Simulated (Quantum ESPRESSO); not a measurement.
# TiAu (P1) in Quantum ESPRESSO: further runs

One crystal, TiAu, is run at these levels: PBE, LDA; tasks: single point.

All numbers are computed with Quantum ESPRESSO 7.5; they aren't measurements. Logs are shortened: lines on timing, memory, paths and dates and some standing lists are left out, and cuts for length are marked.

## 1. Starting point

The typed cell holds 2 atoms: a = 3.057 Å, b = 3.034 Å, c = 4.516 Å, α = 81.93°, β = 97.53°, γ = 122.41°.

The cell comes from a database or a generator and needn't be the stable form of this composition.

## 2. Single point, PBE

Input file run.py:

```python
import numpy as np
from ase.calculators.espresso import Espresso, EspressoProfile
from ase.io import read

atoms = read('TiAu.xyz')

input_data = {
    'control': {'calculation': 'scf', 'prefix': 'pwscf', 'outdir': './tmp', 'tprnfor': True, 'tstress': True, 'disk_io': 'nowf'},
    'system': {'ecutwfc': 60.0, 'ecutrho': 440.0, 'nbnd': 23, 'occupations': 'smearing', 'smearing': 'fd', 'degauss': 0.00367493},
    'electrons': {'conv_thr': 4e-10, 'electron_maxstep': 120, 'mixing_beta': 0.5},
}
pseudopotentials = {'Au': 'Au_ONCV_PBE-1.0.oncvpsp.upf', 'Ti': 'ti_pbe_v1.4.uspp.F.UPF'}
profile = EspressoProfile(command='pw.x', pseudo_dir='pseudo')
dft = Espresso(profile=profile, input_data=input_data, pseudopotentials=pseudopotentials, kpts=(10, 10, 6), koffset=(0, 0, 0))
atoms.calc = dft

print(f'energy {atoms.get_potential_energy():.8f} eV')
print('forces (eV/A)')
print(np.round(atoms.get_forces(), 6))
print('stress (eV/A^3, Voigt)')
print(np.round(atoms.get_stress(), 8))
print(f'Fermi level {dft.get_fermi_level():.4f} eV')
```

Input file TiAu.xyz:

```xyz
2
Lattice="3.0503719100 -0.0532948000 -0.1965402900 -1.5713406000 2.5872392300 0.2099223600 -0.2997003900 0.1965949900 4.5019634400" Properties=species:S:1:pos:R:3 pbc="T T T"
Ti     1.4841680068      2.5210861242      0.0230790472
Au    -0.1857566706      1.8182170296      2.3157195541
```

Potentials or basis: SSSP 1.3 efficiency PBE.

Command:

```sh
OMP_NUM_THREADS=1 python run.py
```

Standard output:

```text
energy -5359.80828021 eV
forces (eV/A)
[[-0.215293  0.099799 -0.098668]
 [ 0.215293 -0.099799  0.098668]]
stress (eV/A^3, Voigt)
[-0.01216283 -0.01006301 -0.0149926   0.02302372 -0.03813751  0.00140203]
Fermi level 16.9235 eV
```

espresso.pwi:

```text
&CONTROL
   calculation      = 'scf'
   tstress          = .true.
   tprnfor          = .true.
   outdir           = './tmp'
   prefix           = 'pwscf'
   disk_io          = 'nowf'
   pseudo_dir       = 'pseudo'
/
&SYSTEM
   nbnd             = 23
   ecutwfc          = 60.0
   ecutrho          = 440.0
   occupations      = 'smearing'
   degauss          = 0.00367493
   smearing         = 'fd'
   ntyp             = 2
   nat              = 2
   ibrav            = 0
/
&ELECTRONS
   electron_maxstep = 120
   conv_thr         = 4e-10
   mixing_beta      = 0.5
/
&IONS
/
&CELL
/
&FCP
/
&RISM
/
ATOMIC_SPECIES
Ti 47.867 ti_pbe_v1.4.uspp.F.UPF
Au 196.966569 Au_ONCV_PBE-1.0.oncvpsp.upf

K_POINTS automatic
10 10 6  0 0 0

CELL_PARAMETERS angstrom
3.05037191000000 -0.05329480000000 -0.19654029000000
-1.57134060000000 2.58723923000000 0.20992236000000
-0.29970039000000 0.19659499000000 4.50196344000000

ATOMIC_POSITIONS angstrom
Ti 1.4841680068 2.5210861242 0.0230790472  
Au -0.1857566706 1.8182170296 2.3157195541
```

espresso.pwo:

```text
This program is part of the open-source Quantum ESPRESSO suite
     for quantum simulation of materials; please cite
         "P. Giannozzi et al., J. Phys.:Condens. Matter 21 395502 (2009);
         "P. Giannozzi et al., J. Phys.:Condens. Matter 29 465901 (2017);
         "P. Giannozzi et al., J. Chem. Phys. 152 154105 (2020);
     in publications or presentations arising from this work. More details at

Warning: card &CELL ignored
Warning: card &FCP ignored
Warning: card &RISM ignored

     G-vector sticks info
     --------------------
     sticks:   dense  smooth     PW     G-vecs:    dense   smooth      PW
     Sum         985     535    175                36773    14763    2835

     Using Slab Decomposition

     bravais-lattice index     =            0
     lattice parameter (alat)  =       5.7772  a.u.
     unit-cell volume          =     235.7764 (a.u.)^3
     number of atoms/cell      =            2
     number of atomic types    =            2
     number of electrons       =        31.00
     number of Kohn-Sham states=           23
     kinetic-energy cutoff     =      60.0000  Ry
     charge density cutoff     =     440.0000  Ry
     scf convergence threshold =      4.0E-10
     mixing beta               =       0.5000
     number of iterations used =            8  plain     mixing
     Exchange-correlation= PBE
                           (   1   4   3   4   0   0   0)

     celldm(1)=   5.777198  celldm(2)=   0.000000  celldm(3)=   0.000000
     celldm(4)=   0.000000  celldm(5)=   0.000000  celldm(6)=   0.000000

     crystal axes: (cart. coord. in units of alat)
               a(1) = (   0.997779  -0.017433  -0.064288 )
               a(2) = (  -0.513987   0.846288   0.068666 )
               a(3) = (  -0.098032   0.064306   1.472596 )

     reciprocal axes: (cart. coord. in units 2 pi/alat)
               b(1) = (  1.015574  0.613490  0.040818 )
               b(2) = (  0.017613  1.196472 -0.051076 )
               b(3) = (  0.043515 -0.029008  0.683237 )

     PseudoPot. # 1 for Ti read from file:
     ti_pbe_v1.4.uspp.F.UPF
     Pseudo is Ultrasoft + core correction, Zval = 12.0
     Generated by new atomic code, or converted to UPF format
     Using radial grid of  851 points,  6 beta functions with:
                l(1) =   0
                l(2) =   0
                l(3) =   1
                l(4) =   1
                l(5) =   2
                l(6) =   2
     Q(r) pseudized with  6 coefficients,  rinner =    1.000   1.000   1.000
                                                       1.000   1.000

     PseudoPot. # 2 for Au read from file:
     Au_ONCV_PBE-1.0.oncvpsp.upf
     Pseudo is Norm-conserving, Zval = 19.0
     Generated using ONCVPSP code by D. R. Hamann
     Using radial grid of 1278 points,  8 beta functions with:
                l(1) =   0
                l(2) =   0
                l(3) =   1
                l(4) =   1
                l(5) =   2
                l(6) =   2
                l(7) =   3
                l(8) =   3

     atomic species   valence    mass     pseudopotential
     Ti               12.00    47.86700     Ti( 1.00)
     Au               19.00   196.96657     Au( 1.00)

     No symmetry found

   Cartesian axes

     site n.     atom                  positions (alat units)
         1        Ti     tau(   1) = (   0.4854725   0.8246493   0.0075492  )
         2        Au     tau(   2) = (  -0.0607612   0.5947402   0.7574737  )

     number of k points=   304  Fermi-Dirac smearing, width (Ry)=  0.0037

     Number of k-points >= 100: set verbosity='high' to print them.

     Dense  grid:    36773 G-vectors     FFT dimensions: (  40,  40,  60)

     Smooth grid:    14763 G-vectors     FFT dimensions: (  30,  30,  45)

     Check: negative core charge=   -0.000003

     Initial potential from superposition of free atoms

     starting charge      29.9999, renormalised to      31.0000

     negative rho (up, down):  1.229E-03 0.000E+00
     Starting wfcs are   20 randomized atomic wfcs +    3 random wfcs

     Self-consistent Calculation

     iteration #  1     ecut=    60.00 Ry     beta= 0.50
     Davidson diagonalization with overlap
     ethr =  1.00E-02,  avg # of iterations =  4.0

     total energy              =    -379.95349122 Ry
     estimated scf accuracy    <      21.47846128 Ry

     iteration #  2     ecut=    60.00 Ry     beta= 0.50
     Davidson diagonalization with overlap
     ethr =  1.00E-02,  avg # of iterations =  4.6

     negative rho (up, down):  1.439E-04 0.000E+00

     total energy              =    -394.53322048 Ry
     estimated scf accuracy    <      28.75268896 Ry

     iteration #  3     ecut=    60.00 Ry     beta= 0.50
     Davidson diagonalization with overlap
     ethr =  1.00E-02,  avg # of iterations =  3.9

     negative rho (up, down):  2.696E-04 0.000E+00

     total energy              =    -394.21998262 Ry
     estimated scf accuracy    <       7.41221088 Ry

     iteration #  4     ecut=    60.00 Ry     beta= 0.50
     Davidson diagonalization with overlap
     ethr =  1.00E-02,  avg # of iterations =  2.7

     negative rho (up, down):  3.089E-04 0.000E+00

     total energy              =    -394.28848232 Ry
     estimated scf accuracy    <       2.46576368 Ry

     iteration #  5     ecut=    60.00 Ry     beta= 0.50
     Davidson diagonalization with overlap
     ethr =  7.95E-03,  avg # of iterations =  1.3

     negative rho (up, down):  5.875E-04 0.000E+00

     total energy              =    -393.87234931 Ry
     estimated scf accuracy    <       1.73707148 Ry

     iteration #  6     ecut=    60.00 Ry     beta= 0.50
     Davidson diagonalization with overlap
     ethr =  5.60E-03,  avg # of iterations =  1.8

     negative rho (up, down):  6.388E-04 0.000E+00

     total energy              =    -393.93001537 Ry
     estimated scf accuracy    <       0.24397689 Ry

     iteration #  7     ecut=    60.00 Ry     beta= 0.50
     Davidson diagonalization with overlap
     ethr =  7.87E-04,  avg # of iterations =  3.0

     negative rho (up, down):  6.620E-04 0.000E+00

     total energy              =    -393.93547323 Ry
     estimated scf accuracy    <       0.03503296 Ry

     iteration #  8     ecut=    60.00 Ry     beta= 0.50
     Davidson diagonalization with overlap
     ethr =  1.13E-04,  avg # of iterations =  3.2

     negative rho (up, down):  6.215E-04 0.000E+00

     total energy              =    -393.93955530 Ry
     estimated scf accuracy    <       0.00091050 Ry

     iteration #  9     ecut=    60.00 Ry     beta= 0.50
     Davidson diagonalization with overlap
     ethr =  2.94E-06,  avg # of iterations =  4.4

     negative rho (up, down):  6.454E-04 0.000E+00

     total energy              =    -393.93666565 Ry
     estimated scf accuracy    <       0.01166186 Ry

     iteration # 10     ecut=    60.00 Ry     beta= 0.50
     Davidson diagonalization with overlap
     ethr =  2.94E-06,  avg # of iterations =  2.7

     negative rho (up, down):  6.430E-04 0.000E+00

     total energy              =    -393.93870825 Ry
     estimated scf accuracy    <       0.00047729 Ry

     iteration # 11     ecut=    60.00 Ry     beta= 0.50
     Davidson diagonalization with overlap
     ethr =  1.54E-06,  avg # of iterations =  1.0

     negative rho (up, down):  6.350E-04 0.000E+00

     total energy              =    -393.93863512 Ry
     estimated scf accuracy    <       0.00025332 Ry

     iteration # 12     ecut=    60.00 Ry     beta= 0.50
     Davidson diagonalization with overlap
     ethr =  8.17E-07,  avg # of iterations =  1.4

     negative rho (up, down):  6.346E-04 0.000E+00

     total energy              =    -393.93867905 Ry
     estimated scf accuracy    <       0.00000833 Ry

     iteration # 13     ecut=    60.00 Ry     beta= 0.50
     Davidson diagonalization with overlap
     ethr =  2.69E-08,  avg # of iterations =  1.7

     negative rho (up, down):  6.359E-04 0.000E+00

     total energy              =    -393.93867634 Ry
     estimated scf accuracy    <       0.00001516 Ry

     iteration # 14     ecut=    60.00 Ry     beta= 0.50
     Davidson diagonalization with overlap
     ethr =  2.69E-08,  avg # of iterations =  1.0

     negative rho (up, down):  6.363E-04 0.000E+00

     total energy              =    -393.93867682 Ry
     estimated scf accuracy    <       0.00000146 Ry

     iteration # 15     ecut=    60.00 Ry     beta= 0.50
     Davidson diagonalization with overlap
     ethr =  4.69E-09,  avg # of iterations =  1.7

     negative rho (up, down):  6.362E-04 0.000E+00

     total energy              =    -393.93867704 Ry
     estimated scf accuracy    <       0.00000002 Ry

     iteration # 16     ecut=    60.00 Ry     beta= 0.50
     Davidson diagonalization with overlap
     ethr =  5.18E-11,  avg # of iterations =  2.0

     negative rho (up, down):  6.363E-04 0.000E+00

     total energy              =    -393.93867704 Ry
     estimated scf accuracy    <          4.1E-10 Ry

     iteration # 17     ecut=    60.00 Ry     beta= 0.50
     Davidson diagonalization with overlap
     ethr =  1.32E-12,  avg # of iterations =  2.0

     negative rho (up, down):  6.363E-04 0.000E+00

     End of self-consistent calculation

     Number of k-points >= 100: set verbosity='high' to print the bands.

     the Fermi energy is    16.9235 ev

!    total energy              =    -393.93867704 Ry
     estimated scf accuracy    <          2.5E-11 Ry
     smearing contrib. (-TS)   =      -0.00194699 Ry
     internal energy E=F+TS    =    -393.93673006 Ry

     The total energy is F=E-TS. E is the sum of the following terms:
     one-electron contribution =    -146.43788014 Ry
     hartree contribution      =      84.59351595 Ry
     xc contribution           =     -43.38102964 Ry
     ewald contribution        =    -288.71133623 Ry

     convergence has been achieved in  17 iterations

     negative rho (up, down):  6.363E-04 0.000E+00

     Forces acting on atoms (cartesian axes, Ry/au):

     atom    1 type  1   force =    -0.00837358    0.00388155   -0.00383756
     atom    2 type  2   force =     0.00837358   -0.00388155    0.00383756

     Total force =     0.014136     Total SCF correction =     0.000008

     Computing stress (Cartesian axis) and pressure

     negative rho (up, down):  6.363E-04 0.000E+00
          total   stress  (Ry/bohr**3)                   (kbar)     P=       19.88
   0.00013247  -0.00001527   0.00041537           19.49       -2.25       61.10
  -0.00001527   0.00010960  -0.00025076           -2.25       16.12      -36.89
   0.00041537  -0.00025076   0.00016329           61.10      -36.89       24.02

=------------------------------------------------------------------------------=
   JOB DONE.
=------------------------------------------------------------------------------=
```

Wall time 2.9 min (1 thread of Intel Xeon 6975P-C (Granite Rapids), shared host); peak memory 0.37 GiB.

Results:

| Property | Result |
| --- | --- |
| Free energy | -5359.8087 eV |
| Pressure | 2.0 GPa |
| Largest force | 0.257 eV/Å |
| Band gap on the k mesh | none (metal or under the smearing width) |

Forces on the atoms (eV/Å):
```
Ti  -0.215  0.100 -0.099
Au   0.215 -0.100  0.099
```

Stress tensor (GPa, compression positive):
```
 1.95 -0.22  6.11
-0.22  1.61 -3.69
 6.11 -3.69  2.40
```

## 3. Single point, LDA

Input file pw.in:

```
&CONTROL
  calculation = 'scf'
  prefix = 'pwscf'
  outdir = './tmp'
  pseudo_dir = './pseudo'
  tprnfor = .true.
  tstress = .true.
  disk_io = 'nowf'
/
&SYSTEM
  ibrav = 0
  nat = 2
  ntyp = 2
  ecutwfc = 84
  nbnd = 23
  occupations = 'smearing'
  smearing = 'mp'
  degauss = 0.01469973
/
&ELECTRONS
  conv_thr = 4d-10
  electron_maxstep = 120
  mixing_beta = 0.5
/
ATOMIC_SPECIES
Ti    47.8670 Ti.upf
Au   196.9666 Au.upf
CELL_PARAMETERS angstrom
   3.0503719100   -0.0532948000   -0.1965402900
  -1.5713406000    2.5872392300    0.2099223600
  -0.2997003900    0.1965949900    4.5019634400
ATOMIC_POSITIONS crystal
Ti     0.9992555400    0.9948352700    0.0023622700
Au     0.3340777900    0.6718314000    0.4976377300
K_POINTS automatic
10 10 6 0 0 0
```

Potentials or basis: PseudoDojo 0.4.1 SR LDA stringent.

Command:

```sh
OMP_NUM_THREADS=1 pw.x -in pw.in > pw.out
```

Wall time 2.7 min (1 thread of Intel Xeon 6975P-C (Granite Rapids), shared host); peak memory 0.38 GiB.

It converged, with:

```yaml
Free_energy: -5630.2230 eV
Pressure: -8.1 GPa
Largest_force: 0.239 eV/Å
Band_gap_on_the_k_mesh: none (metal or under the smearing width)
```

Forces on the atoms (eV/Å):
```
Ti  -0.205  0.096 -0.077
Au   0.205 -0.096  0.077
```

Stress tensor (GPa, compression positive):
```
-7.46 -0.47  5.48
-0.47 -8.16 -3.30
 5.48 -3.30 -8.75
```

Levels at points of the mesh, in eV from the Fermi level:
| k point | band 13 | band 14 | band 15 | band 16 | band 17 | band 18 |
| --- | --- | --- | --- | --- | --- | --- |
| (0.00, 0.00, 0.00) | -4.00 | -3.81 | -0.89 | 0.33 | 0.53 | 1.02 |
| (0.00, 0.00, -0.50) | -4.56 | -3.96 | -3.88 | -0.06 | 0.76 | 1.26 |
| (0.00, -0.50, 0.00) | -2.65 | -2.16 | -0.72 | -0.18 | 0.78 | 2.07 |
| (0.00, -0.50, -0.50) | -2.66 | -1.51 | -1.23 | 0.39 | 1.07 | 1.24 |
| (-0.50, 0.00, 0.00) | -2.69 | -2.25 | -0.75 | -0.25 | 0.65 | 2.06 |
| (-0.50, 0.00, -0.50) | -2.70 | -1.49 | -1.20 | 0.34 | 0.98 | 1.27 |
| (-0.50, -0.50, 0.00) | -2.72 | -2.38 | -1.01 | -0.44 | 0.51 | 2.30 |
| (-0.50, -0.50, -0.50) | -2.73 | -1.60 | -1.32 | -0.22 | 1.03 | 1.39 |

The run has no spin-orbit coupling, so splittings on Au are missing.

## 4. For comparison

An earlier run on the cell as given: functional PBE; potentials or basis SSSP 1.3 efficiency PBE; cutoff 816 eV; density cutoff 5987 eV; k mesh 10 × 10 × 6; occupations fermi-dirac, width 0.05 eV; no spin polarisation.

- Pressure: 2.0 GPa
- Largest force: 0.257 eV/Å
- Band gap on the k mesh: none (metal or under the smearing width)
